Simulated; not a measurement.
# CoO (Fm-3m): further runs

The runs below take CoO through single point, with PBE.

Everything below comes from runs of the program. Logs are shortened: lines on timing, memory, paths and dates and some standing lists are left out, and cuts for length are marked.

### 1 Starting point

The structure is cubic, space group Fm-3m (No. 225). Conventional cell: a = 4.263 Å, b = 4.263 Å, c = 4.263 Å, α = 90.00°, β = 90.00°, γ = 90.00°. Co (site symmetry m-3m) has 6 O at 2.13 Å as nearest neighbours. O (site symmetry m-3m) is surrounded by 6 Co at 2.13 Å.

### 2 Single point, PBE

The input, input.yaml:

```yaml
crystal:
  lattice:
    - [0.0, 2.1315, 2.1315]
    - [2.1315, 0.0, 2.1315]
    - [2.1315, 2.1315, 0.0]
  atoms:
    - { symbol: Co, position: [0.0, 0.0, 0.0] }
    - { symbol: O, position: [0.5, 0.5, 0.5] }
hamiltonian:
  xc: pbe
  pseudopotentials: { kind: paw }
kpoints:
  mp_grid: { grid: [11, 11, 11] }
scf:
  occupations: { method: fermi_dirac, width: 0.05 }
output:
  forces: true
  stress: true
  eigenvalues: true
```

Potentials or basis: built-in PAW.

Command:

```sh
$ dft run input.yaml --threads 2 --pin off --max-ram 5632MiB --backend cpu --events-out ev --progress --plain --runs-dir out
```

Standard output:

```text
Warning: RAYON_NUM_THREADS=2 ignored (pool sized by the plan → 2); use --threads N
Engine: dft, aarch64-unknown-linux-gnu
Pseudopotentials: kind: paw
Pseudopotential: Co, paw, valence charge 17, recommended cutoff 420 eV (normal), Co.paw
Pseudopotential: O, paw, valence charge 6, recommended cutoff 420 eV (normal), O.paw
Functional definition: PBE
  parameter kappa = 0.804
  parameter beta = 0.06672455060314922
  exchange = pbe_x(kappa = kappa, mu = beta*pi^2/3)
  correlation = pbe_c(beta = beta)
Crystal: 2 atoms, lattice volume = 19.368 Å³
Basis set: ecut = 420 eV, 339 PW (Γ), exchange–correlation on 48×48×48 points (8 copies of the dense FFT grid, shifted against one another)
Bands: 16, of which v1, the nominal top of the filled ones, is band 12 counted from 1 (11 counted from 0)
Symmetry: 48 space group operations
Space group: Fm-3m (ITA 225), of the structure as read, at distance tolerance 2.7e-5 Å
k-points: 56 of 1331
Non-local potential: Co, projectors of the file, l = 0: 3, l = 1: 2, l = 2: 3, l = 3: 1
Non-local potential: O, projectors of the file, l = 0: 2, l = 1: 2, l = 2: 1
PAW form: soft (Blöchl's): semilocal exchange-correlation on the pseudo side does not see the compensation charge
PAW one-centre angular grid: Co, 590 points (default); XC on 64 Gauss nodes
PAW one-centre angular grid: O, 110 points (default); XC on 64 Gauss nodes
Initial density: superposition of atomic densities (neutral atoms: chi_scale 0, normalization atom), corrected by the library's trained network
Initial wavefunctions: pseudopotential atomic-orbital guess
Functional: x = pbe(κ = 0.804, μ = 0.2195149727645171), c = pbe(β = 0.06672455060314922)
SCF iter   1: F=—  HF=-5691.610578 eV  |F-HF|=—  |Δ(HF+E_count)|=         —  Δρ=8.77e-3  dr2=4.51e-3  ethr=1.77e-3  ⟨swp⟩=5.2  Hψ=3848  notcnv=0
preconditioner: auto → none  [metal: Δε(μ)=0.018 eV  Ē_g=11.837 eV  σ=0.050 eV  W_gap=0.09  n_scr=8 (ndim 8)  ℏωp=32.7 eV  f_vac=0.000  D(μ)=3.82/eV (n_scr^D=64)  sad-step TF]
SCF iter   2: F=—  HF=-5691.610891 eV  |F-HF|=—  |Δ(HF+E_count)|=   3.13e-4  Δρ=4.87e-3  dr2=1.67e-3  ethr=1.96e-5  ⟨swp⟩=1.9  Hψ=1646  notcnv=0
SCF iter   3: F=—  HF=-5691.610834 eV  |F-HF|=—  |Δ(HF+E_count)|=   5.68e-5  Δρ=8.24e-4  dr2=6.26e-5  ethr=7.27e-6  ⟨swp⟩=1.0  Hψ=895  notcnv=0
SCF iter   4: F=—  HF=-5691.610814 eV  |F-HF|=—  |Δ(HF+E_count)|=   2.02e-5  Δρ=1.34e-4  dr2=1.42e-6  ethr=2.72e-7  ⟨swp⟩=2.5  Hψ=1490  notcnv=0
iter 5 did not close the SCF: its close was put off for the readings that it lacked (scf_convergence_deferred on its scf_iter line)
SCF iter   5: F=-5691.610815 eV  HF=-5691.610815 eV  |F-HF|=8.17e-8  |Δ(HF+E_count)|=   1.10e-6  Δρ=4.02e-5  dr2=8.90e-8  ethr=6.18e-9  ⟨swp⟩=2.1  Hψ=1244  notcnv=0
SCF iter   6: F=-5691.610815 eV  HF=-5691.610815 eV  |F-HF|=9.90e-10  |Δ(HF+E_count)|=   1.05e-7  Δρ=6.11e-6  dr2=1.60e-9  ethr=3.87e-10  ⟨swp⟩=2.1  Hψ=3237  notcnv=0
SCF 1 converged in 6 iterations: F = -5691.610815 eV  dr2 = 1.60e-9
SCF converged after 6 iterations
Free energy (F): -5691.610815 eV
Harris-Foulkes:  -5691.610815 eV  (|F-HF|=9.90e-10)
Internal energy: -5691.578435 eV  (E = F + TS)
E sigma→0 (E₀):  -5691.594625 eV
Entropy (-TS):   -0.032380 eV (-16.190 meV/atom)
Fermi energy:    13.629698 eV
--- Per-component energies (eV) ---
  E_band       = -299.723585
  E_kinetic    = 618.721901
  E_local      = -3445.510599  (includes V_loc(G=0)·N_el)
  E_nonlocal   = 514.635352
  E_hartree    = 1418.372593
  E_xc         = -228.412308
  E_vxc        = -293.532653  (∫ρ·V_xc dr)
  E_paw        = -1677.322839  (= ΣΔE_a)
  E_vpaw       = -530.783685  (= ΣTr[D̂ρ^β])
  E_aug_tail   = 0.002531  (compensation charges beyond the density's cutoff)
  E_ewald      = -2892.065066
  E_smearing   = -0.032380  (= −TS)
  E_closure    = -0.000000  (closes the sum)
  Σ components = -5691.610815   (vs F -5691.610815, Δ=0.00e0)
--- Forces (eV/Å), atoms counted from 1 ---
  atom   1  Co    -0.00000000     0.00000000     0.00000000
  atom   2  O      0.00000000    -0.00000000     0.00000000
  max |Σ_I F_I| component: 1.58e-29 eV/Å
--- Stress (GPa, compression-positive) ---
      -19.482740       0.000000      -0.000000
        0.000000     -19.482740       0.000000
       -0.000000       0.000000     -19.482740
  P = ⅓ Tr σ = -19.4827 GPa (-194.827 kbar)
--- Band table (eV; the first three rows and the last of 56) ---
  k-point 0: bands = ["-80.9270", "-44.2380", "-44.2380", "-44.2380", "-6.7107", "10.2879", "10.2879", "10.2879", "12.2633", "12.2633", "12.2633", "12.6400", "12.6400", "14.8857", "30.5850", "32.1886"]
  k-point 1: bands = ["-80.9268", "-44.2414", "-44.2385", "-44.2385", "-6.6288", "9.6778", "10.0004", "10.0004", "12.3456", "12.3456", "12.3911", "12.9473", "12.9473", "15.4208", "29.1547", "31.8865"]
  k-point 2: bands = ["-80.9261", "-44.2502", "-44.2397", "-44.2397", "-6.4008", "8.4766", "9.4410", "9.4410", "12.5285", "12.5285", "12.6022", "13.6071", "13.6071", "16.5738", "27.0372", "30.7853"]
  k-point 55: bands = ["-80.9223", "-44.2660", "-44.2641", "-44.2530", "-5.4105", "7.4616", "7.4966", "8.1430", "12.7559", "13.0188", "13.4365", "13.4581", "14.2121", "22.1887", "23.7162", "23.7662"]
```

Run time: 0.57 s. Hardware: 2 threads of Arm Neoverse V2, shared host; peak memory 0.28 GiB.

Results:

```yaml
Free_energy: -5691.6108 eV
Pressure: -19.5 GPa
Band_gap_on_the_k_mesh: none (metal or under the smearing width)
```

Levels at points of the mesh, in eV from the Fermi level:
```
           k point  band 10  band 11  band 12  band 13  band 14  band 15
(0.00, 0.00, 0.00)    -1.37    -1.37    -0.99    -0.99     1.26    16.96
```

Caveat: the pressure holds a Pulay correction of +0.7 GPa for the finite cutoff; an odd number of electrons without spin polarisation forces a metal; a magnetic or distorted state may lie lower; the run has no spin polarisation; semilocal functionals often make such compounds metallic where correlation or magnetic order opens a gap, which also shifts bond lengths.

### 3 Single point, PBE, collinear spin, ferromagnetic start

Changes to input.yaml since step 2:

```diff
@@ -6,3 +6,3 @@
   atoms:
-    - { symbol: Co, position: [0.0, 0.0, 0.0] }
+    - { symbol: Co, position: [0.0, 0.0, 0.0], spin: 2.0 }
     - { symbol: O, position: [0.5, 0.5, 0.5] }
@@ -11,2 +11,4 @@
   pseudopotentials: { kind: paw }
+magnetization:
+  spin_polarized: true
 kpoints:
```

Potentials or basis: built-in PAW.

Command:

```sh
$ dft run input.yaml --threads 2 --pin off --max-ram 5632MiB --backend cpu --events-out ev --progress --plain --runs-dir out
```

Wall time 2.2 s (2 threads of Arm Neoverse V2, shared host); peak memory 0.3 GiB.

It converged, with:

```
Free energy            : -5692.1157 eV
Pressure               : -1.8 GPa
Band gap on the k mesh : none (metal or under the smearing width)
Net moment             : 2.93 μB per cell
Absolute moment        : 2.94 μB per cell
Site moments           : Co +2.49; O +0.32 μB
```

Levels at points of the mesh, in eV from the Fermi level:
Spin up:
```tsv
k point	band 10	band 11	band 12	band 13	band 14	band 15	band 16	band 17
(0.00, 0.00, 0.00)	-3.17	-3.09	-3.09	-3.09	0.89	16.72	17.99	17.99
```
Spin down:
| k point | band 7 | band 8 | band 9 | band 10 | band 11 | band 12 | band 13 | band 14 |
| --- | --- | --- | --- | --- | --- | --- | --- | --- |
| (0.00, 0.00, 0.00) | -2.61 | -2.61 | -1.10 | -1.10 | -1.10 | 0.09 | 0.09 | 1.44 |

Caveat: the pressure holds a Pulay correction of +0.7 GPa for the finite cutoff; a cell with one magnetic atom can't hold antiferromagnetic order, which such compounds often take; semilocal functionals often make such compounds metallic where correlation or magnetic order opens a gap, which also shifts bond lengths. With open d or f shells a metallic result of PBE can be an artefact of self-interaction; +U or a hybrid may open a gap.

### 4 Single point, PBE, collinear spin, random start

Changes to input.yaml since step 3:

```diff
@@ -6,3 +6,3 @@
   atoms:
-    - { symbol: Co, position: [0.0, 0.0, 0.0], spin: 2.0 }
+    - { symbol: Co, position: [0.0, 0.0, 0.0], spin: 1.71 }
     - { symbol: O, position: [0.5, 0.5, 0.5] }
```

Potentials or basis: built-in PAW.

Command:

```sh
$ dft run input.yaml --threads 2 --pin off --max-ram 5632MiB --backend cpu --events-out ev --progress --plain --runs-dir out
```

Standard output:

```text
Warning: RAYON_NUM_THREADS=2 ignored (pool sized by the plan → 2); use --threads N
[... 9 set-up lines as earlier in the session ...]
Crystal: 2 atoms, lattice volume = 19.368 Å³
Basis set: ecut = 420 eV, 339 PW (Γ), exchange–correlation on 48×48×48 points (8 copies of the dense FFT grid, shifted against one another)
[... 45 lines left out ...]
  E_kinetic    = 617.350779
  E_local      = -3437.008949  (includes V_loc(G=0)·N_el)
  E_nonlocal   = 514.214106
  E_hartree    = 1410.927056
  E_xc         = -228.579034
  E_vxc        = -293.751339  (∫ρ·V_xc dr)
  E_paw        = -1676.923247  (= ΣΔE_a)
  E_vpaw       = -528.856943  (= ΣTr[D̂ρ^β])
  E_aug_tail   = 0.002514  (compensation charges beyond the density's cutoff)
  E_ewald      = -2892.065066
  E_smearing   = -0.033820  (= −TS)
  E_closure    = 0.000000  (closes the sum)
  Σ components = -5692.115661   (vs F -5692.115661, Δ=0.00e0)
--- Forces (eV/Å), atoms counted from 1 ---
  atom   1  Co    -0.00000000    -0.00000000    -0.00000000
  atom   2  O      0.00000000    -0.00000000    -0.00000000
  max |Σ_I F_I| component: 1.70e-29 eV/Å
--- Stress (GPa, compression-positive) ---
       -1.850138      -0.000000       0.000000
        0.000000      -1.850138       0.000000
        0.000000      -0.000000      -1.850138
  P = ⅓ Tr σ = -1.8501 GPa (-18.501 kbar)
--- Band table (eV; the first three rows and the last of 112) ---
  k-point 0 ↑: bands = ["-83.0359", "-46.2998", "-46.2998", "-46.2998", "-6.3893", "10.5601", "10.5601", "10.6823", "10.6823", "10.6823", "10.7584", "10.7584", "10.7584", "14.7399", "30.5643", "31.8335", "31.8335"]
  k-point 1 ↑: bands = ["-83.0357", "-46.3028", "-46.3002", "-46.3002", "-6.3038", "9.8008", "9.8008", "9.8112", "10.7904", "10.7904", "11.0936", "11.4969", "11.4969", "15.3238", "28.9290", "31.5185", "31.5185"]
  k-point 2 ↑: bands = ["-83.0350", "-46.3107", "-46.3013", "-46.3013", "-6.0654", "8.5422", "9.0667", "9.0667", "10.9420", "10.9420", "11.3044", "12.3211", "12.3211", "16.5235", "26.7440", "30.3901", "30.3901"]
  k-point 55 ↓: bands = ["-79.9664", "-43.3302", "-43.3282", "-43.3166", "-4.4652", "8.0946", "8.1546", "8.9732", "13.3324", "13.5852", "13.9895", "14.8114", "15.5302", "22.7346", "24.0884", "24.1927", "27.4199"]
```

It took 2.3 s on 2 threads of Arm Neoverse V2, shared host; peak memory 0.3 GiB.

What came out:

```
Free energy            : -5692.1157 eV
Pressure               : -1.9 GPa
Band gap on the k mesh : none (metal or under the smearing width)
Net moment             : 2.93 μB per cell
Absolute moment        : 2.94 μB per cell
Site moments           : Co +2.49; O +0.32 μB
```

Caveat: the pressure holds a Pulay correction of +0.7 GPa for the finite cutoff; a cell with one magnetic atom can't hold antiferromagnetic order, which such compounds often take; semilocal functionals often make such compounds metallic where correlation or magnetic order opens a gap, which also shifts bond lengths. With open d or f shells a metallic result of PBE can be an artefact of self-interaction; +U or a hybrid may open a gap.

### 5 The runs side by side

```tsv
spin	gap on the mesh (eV)	pressure (GPa)	moment (μB)
off	none	-19.5	-
collinear, ferromagnetic start	none	-1.8	2.93
collinear, random start	none	-1.9	2.93
```

Alike in all rows: task single point; level PBE; potentials or basis built-in PAW; cell as given; k mesh 11 × 11 × 11; cutoff (eV) 420; smearing fermi-dirac 0.05 eV.

Every run on the cell as given and a fine mesh finds a metal.

Caveats: semilocal functionals often make such compounds metallic where correlation or magnetic order opens a gap, which also shifts bond lengths; a cell with one magnetic atom can't hold antiferromagnetic order, which such compounds often take (some runs); an odd number of electrons without spin polarisation forces a metal (some runs); a magnetic or distorted state may lie lower (some runs).

Total energies depend on the potentials used, so only differences within one code and one set of settings carry meaning.
